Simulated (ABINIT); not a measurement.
BaO:

```
CELL_PARAMETERS angstrom
0.00000 2.75000 2.75000
2.75000 0.00000 2.75000
2.75000 2.75000 0.00000
ATOMIC_POSITIONS crystal
Ba 0.00000 0.00000 0.00000
O 0.50000 0.50000 0.50000
```

Base run:

```yaml
Program: ABINIT 10.8.3 (patched build)
Functional: BLYP
Potentials_or_basis: JTH PAW PBE v2.0
Cutoff: 762 eV
k_mesh: 8 × 8 × 8
Occupations: fermi-dirac, width 0.05 eV
Spin: no spin polarisation
```

Its results: band gap on the k mesh 2.06 eV, direct; pressure 7.4 GPa.

Question: After a change of settings the same cell gave: band gap on the k mesh 1.78 eV, direct; pressure -1.6 GPa. Which change was it?
A. functional from BLYP to LDA
B. functional from BLYP to revPBE
C. functional from BLYP to RPBE
D. functional from BLYP to PBEsol

Answer: A.

LDA binds more tightly than BLYP, so the same cell stands under less pressure.

Caveats: this set's barium file shifts pressures by 1.5 GPa and gaps by 0.1 eV against other sets; the PAW data sets were made with another functional, which shifts forces and pressure a little; spin-orbit coupling is left out, which moves the levels of the heavy elements.

Runs at the PBE level aren't shown here.

Timing: 8 timed runs behind this (inputs of 2 atoms) needed 19 to 43 s of wall time each (median 33 s), on one thread of Intel Xeon Platinum 8488C (Sapphire Rapids). Among them: LDA single point, 19 s; revPBE single point, 29 s; RPBE single point, 39 s; PBEsol single point, 43 s. Each time covers all that its run computed. The hosts were shared, so the times are rough.
